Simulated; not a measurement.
RbH under changes of volume

One of the cells (27.503 Å³/atom); the others are scaled copies at fixed shape and fractional positions:

```
CELL_PARAMETERS angstrom
0.00000 3.01850 3.01850
3.01850 0.00000 3.01850
3.01850 3.01850 0.00000
ATOMIC_POSITIONS crystal
Rb 0.00000 0.00000 0.00000
H 0.50000 0.50000 0.50000
```

```yaml
Program: an electronic-structure code
Functional: PBE
Potentials_or_basis: all-electron LAPW, scalar-relativistic
Cutoff: 119 eV (chosen from the basis error)
Basis_error_allowed: 0.0005 eV/atom
k_mesh: 8 × 8 × 8
Occupations: fermi-dirac, width 0.05 eV
Spin: no spin polarisation
```

```csv
volume (Å³/atom),energy over the lowest point (meV/atom),pressure (GPa),gap on the mesh (eV)
25.852,4.76,0.9,2.89
26.402,2.23,0.6,2.90
26.953,0.68,0.3,2.91
27.503,0.00,0.1,2.92
28.053,0.13,-0.1,2.92
28.603,?,?,?
29.153,2.51,-0.5,2.93
```

Problem. What does the run at 28.603 Å³/atom give?

Solution. Energy over the lowest point 0.99 meV/atom; pressure -0.3 GPa; gap on the mesh 2.93 eV.

Worked out: A Birch-Murnaghan fit of order 3 (a polynomial in V^(-2/3)) to the other rows has its minimum at 27.68 Å³/atom with B0 = V·E''(V) = 11.4 GPa and B' = 3.7. It gives 0.99 meV/atom at 28.603 Å³/atom, against the run's 0.99, and -dE/dV = -0.3 GPa, against -0.3. A straight line through the other rows of the gap, of slope 0.33 eV per unit of ln V (its deformation potential), gives 2.93 eV, against the run's 2.93.

Energies are extrapolated to zero smearing.

A mesh can miss the band edges. Spin-orbit coupling on Rb is left out.

The runs don't all hold the same shells in valence.

Run times: 7 timed runs behind this (PBE single point; inputs of 2 atoms) took 2.8 to 3.1 s of wall time each (median 2.8 s), on one thread of Arm Neoverse V1. Launch command: `dft run input.yaml --threads 1 --pin off --max-ram 3072MiB --backend cpu --events-out ev --progress --plain --runs-dir out`. The hosts were shared, so the times are rough. The program was a development build.
